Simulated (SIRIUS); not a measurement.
## Th in SIRIUS: the effect of Hubbard term

The system is Th.

```
CELL_PARAMETERS angstrom
-2.05500 2.05500 2.05500
2.05500 -2.05500 2.05500
2.05500 2.05500 -2.05500
ATOMIC_POSITIONS crystal
Th 0.00000 0.00000 0.00000
```

This isn't the form of Th at room conditions, which is fcc.

Alike in all runs:

```yaml
Program: SIRIUS 7.10.0
Task: single point
Functional: PBEsol
Potentials_or_basis: in-house norm-conserving actinide files, PBE (scalar relativistic)
Cutoff: 960 eV
Density_cutoff: 3840 eV
k_mesh: 9 × 9 × 9
Occupations: fermi-dirac, width 0.05 eV
Spin: no spin polarisation
Libxc_names: "[\"XC_GGA_X_PBE_SOL\", \"XC_GGA_C_PBE_SOL\"]"
Energy_tol: 1e-08 Ha
Density_tol: 1e-06
Mixer: anderson
Mixing_beta: 0.7
Max_scf: 100
Radial_cutoff_for_the_potentials'_integrals: 6.5 bohr
```

Problem. One run gave: pressure 1.2 GPa. Which Hubbard term did it use?
A. Th f U = 6 eV
B. Th f U = 8 eV
C. none
D. Th f U = 4 eV
E. Th f U = 2 eV

Solution. B.

| Hubbard term | pressure (GPa) |
| --- | --- |
| none | -6.3 |
| Th f U = 2 eV | -3.7 |
| Th f U = 4 eV | -1.6 |
| Th f U = 6 eV | -0.1 |
| Th f U = 8 eV | 1.2 |

Caveats: the potentials were made for another functional, which shifts forces and pressure; U without spin polarisation on a metal has little footing (some runs); the U is typed as a test and isn't derived for this compound (some runs).

Wall time of the runs: PBEsol single point, 43 s; PBEsol+U single point (4 runs), 44 to 78 s each. They ran on one thread of Arm Neoverse V1. The times give a sense of scale, and aren't a controlled comparison. The hosts were shared with other jobs.
